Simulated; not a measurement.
⁴⁹Ti nuclear quadrupole resonance in TiP2S6

Cell: an entry of the Crystallography Open Database (COD), taken as it stands.

Space group Fdd2 (No. 43); a = 7.4400, b = 10.8420, c = 21.5350 Å.

| site | Wyckoff | site symmetry | x | y | z |
| --- | --- | --- | --- | --- | --- |
| Ti | 8a | ..2 | 0.5000 | 0.5000 | 0.6001 |
| P | 16b | 1 | 0.3657 | 0.8137 | 0.1907 |
| S7 | 16b | 1 | 0.2562 | 0.4859 | 0.6764 |
| S11 | 16b | 1 | 0.4862 | 0.7742 | 0.2715 |
| S15 | 16b | 1 | 0.4851 | 0.7228 | 0.6126 |

One atom of each set is listed; the run and its k-mesh use a cell of 18 atoms with edges of 12.06, 11.39, 6.57 Å.

Level of theory: DFT, PBE, plane waves and PAW, scalar-relativistic, collinear spin, 420 eV cutoff, Γ-centred 5×5×5 k-points, Fermi–Dirac smearing 0.02 eV. Start moments as typed (μB): 2 on each Ti, none on the rest.

⁴⁹Ti: I = 7/2, Q = 247.0 mb (year-2017 value). Static lattice, zero field.

(1) The simulated lines lie at 0.924, 1.84, 2.77 MHz. What are |C_Q|, η and |V_zz| at Ti?

Results:

(1) For I = 7/2 and η = 0 the lines are |C_Q|/14 times 1, 2 and 3; η shifts the lowest up most. Here |C_Q| = 12.9 MHz, η = 0.02 and |V_zz| = 2.16 × 10²¹ V/m². The calculation gives V_zz negative; the lines don't show the sign. The site has 6 S at 2.43–2.45 Å.

The largest force is 1.1 eV/Å, so the atoms aren't at the calculated equilibrium and relaxing them would move these values. The start moments die out, and the run ends without spin.

The run took 83 s of wall time (5.1 min of CPU time) and 2.1 GiB at its peak, on 4 threads of Intel Xeon Platinum 8488C (Sapphire Rapids) (x86_64; 4 cores open to the job, memory cap 8.0 GiB, no GPU), a shared host with a load of 0.5 a core.
